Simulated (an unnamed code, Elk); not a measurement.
Files that Elk wrote for TaRu, in atomic units. All numbers below come from Elk 11.2.3 with local patches, DFT, PBE, all-electron APW+lo, Dirac cores, scalar-relativistic bands.

```xyz
2
Lattice="3.1870 0.0000 0.0000 0.0000 3.1870 0.0000 0.0000 0.0000 3.1870" Properties=species:S:1:pos:R:3 pbc="T T T"
Ta    1.5935    1.5935    1.5935
Ru    0.0000    0.0000    0.0000
```

The cell comes from COD entry 1537690, which wasn't checked; take it as a given geometry.

Settings: a Γ-centred 9×9×9 k mesh, Fermi–Dirac smearing of 0.0544 eV, R·Kmax = 8 on the mean sphere radius, lmax = 10, no spin polarisation; the unnamed code's LAPW agrees with Elk's plain run of this crystal in finding no gap (where the two part, Elk's levels and gaps are left out).

Spin polarisation is left out, and whether a magnetic state lies lower isn't shown here.

EVALCORE.OUT

```
Species :    1 (Ta), atom :    1
 n =  1, l =  0, k =  1 :   -2471.865484    
 n =  2, l =  0, k =  1 :   -423.8798868    
 n =  2, l =  1, k =  1 :   -405.0262004    
 n =  2, l =  1, k =  2 :   -358.3414485    
 n =  3, l =  0, k =  1 :   -96.60321203    
 n =  3, l =  1, k =  1 :   -88.23488360    
 n =  3, l =  1, k =  2 :   -78.18364852    
 n =  3, l =  2, k =  2 :   -64.07593142    
 n =  3, l =  2, k =  3 :   -61.88688509    
 n =  4, l =  0, k =  1 :   -19.18066706    
 n =  4, l =  1, k =  1 :   -15.73209250    
 n =  4, l =  1, k =  2 :   -13.41791260    
 n =  4, l =  2, k =  2 :   -7.757011244    
 n =  4, l =  2, k =  3 :   -7.331909052    
Species :    2 (Ru), atom :    1
 n =  1, l =  0, k =  1 :   -805.1754902    
 n =  2, l =  0, k =  1 :   -115.2303792    
 n =  2, l =  1, k =  1 :   -106.4262003    
 n =  2, l =  1, k =  2 :   -101.6147295    
 n =  3, l =  0, k =  1 :   -19.79452419    
 n =  3, l =  1, k =  1 :   -16.37958146    
 n =  3, l =  1, k =  2 :   -15.56306820    
 n =  3, l =  2, k =  2 :   -9.521090962    
 n =  3, l =  2, k =  3 :   -9.361983340
```

LINENGY.OUT

```
Species : 1 (Ta), atom : 1
 APW functions :
  l = 0, energy derivative = 0 :   0.1500000000    
  l = 1, energy derivative = 0 :   0.1500000000    
  l = 2, energy derivative = 0 :   0.1500000000    
  l = 3, energy derivative = 0 :   0.1500000000    
  l = 4, energy derivative = 0 :   0.1500000000    
  l = 5, energy derivative = 0 :   0.1500000000    
  l = 6, energy derivative = 0 :   0.1500000000    
  l = 7, energy derivative = 0 :   0.1500000000    
  l = 8, energy derivative = 0 :   0.1500000000    
  l = 9, energy derivative = 0 :   0.1500000000    
  l = 10, energy derivative = 0 :   0.1500000000    
 local-orbital functions :
  l.o. = 1, l = 0, energy derivative = 0 :   0.1500000000    
  l.o. = 1, l = 0, energy derivative = 1 :   0.1500000000    
  l.o. = 2, l = 1, energy derivative = 0 :   0.1500000000    
  l.o. = 2, l = 1, energy derivative = 1 :   0.1500000000    
  l.o. = 3, l = 2, energy derivative = 0 :   0.1500000000    
  l.o. = 3, l = 2, energy derivative = 1 :   0.1500000000    
  l.o. = 4, l = 3, energy derivative = 0 :   0.1500000000    
  l.o. = 4, l = 3, energy derivative = 1 :   0.1500000000    
  l.o. = 5, l = 3, energy derivative = 0 :   0.1500000000    
  l.o. = 5, l = 3, energy derivative = 0 :  -0.2574225927    
  l.o. = 6, l = 0, energy derivative = 0 :   0.1500000000    
  l.o. = 6, l = 0, energy derivative = 0 :   -2.027389702    
  l.o. = 7, l = 1, energy derivative = 0 :   0.1500000000    
  l.o. = 7, l = 1, energy derivative = 0 :  -0.7880384799    
  l.o. = 8, l = 3, energy derivative = 0 :   0.1500000000    
  l.o. = 8, l = 3, energy derivative = 1 :   0.1500000000    
  l.o. = 8, l = 3, energy derivative = 2 :   0.1500000000    
Species : 2 (Ru), atom : 1
 APW functions :
  l = 0, energy derivative = 0 :   0.1500000000    
  l = 1, energy derivative = 0 :   0.1500000000    
  l = 2, energy derivative = 0 :   0.1500000000    
  l = 3, energy derivative = 0 :   0.1500000000    
  l = 4, energy derivative = 0 :   0.1500000000    
  l = 5, energy derivative = 0 :   0.1500000000    
  l = 6, energy derivative = 0 :   0.1500000000    
  l = 7, energy derivative = 0 :   0.1500000000    
  l = 8, energy derivative = 0 :   0.1500000000    
  l = 9, energy derivative = 0 :   0.1500000000    
  l = 10, energy derivative = 0 :   0.1500000000    
 local-orbital functions :
  l.o. = 1, l = 0, energy derivative = 0 :   0.1500000000    
  l.o. = 1, l = 0, energy derivative = 1 :   0.1500000000    
  l.o. = 2, l = 1, energy derivative = 0 :   0.1500000000    
  l.o. = 2, l = 1, energy derivative = 1 :   0.1500000000    
  l.o. = 3, l = 2, energy derivative = 0 :   0.1500000000    
  l.o. = 3, l = 2, energy derivative = 1 :   0.1500000000    
  l.o. = 4, l = 0, energy derivative = 0 :   0.1500000000    
  l.o. = 4, l = 0, energy derivative = 0 :   -2.191698839    
  l.o. = 5, l = 1, energy derivative = 0 :   0.1500000000    
  l.o. = 5, l = 1, energy derivative = 0 :   -1.085610405    
  l.o. = 6, l = 2, energy derivative = 0 :   0.1500000000    
  l.o. = 6, l = 2, energy derivative = 0 :   0.5250802699
```

Question: The reference level, the Fermi level, lies at 0.49801 Ha. How far below it, in eV, is the 4d5/2 level of the first atom?

Answer: 213.06 eV.

Wall times with 2 atoms in the input: unnamed code, 45 s on one thread (processor not recorded). Time covers all that its run computed. Some hosts were shared, and the unnamed code was a development build.
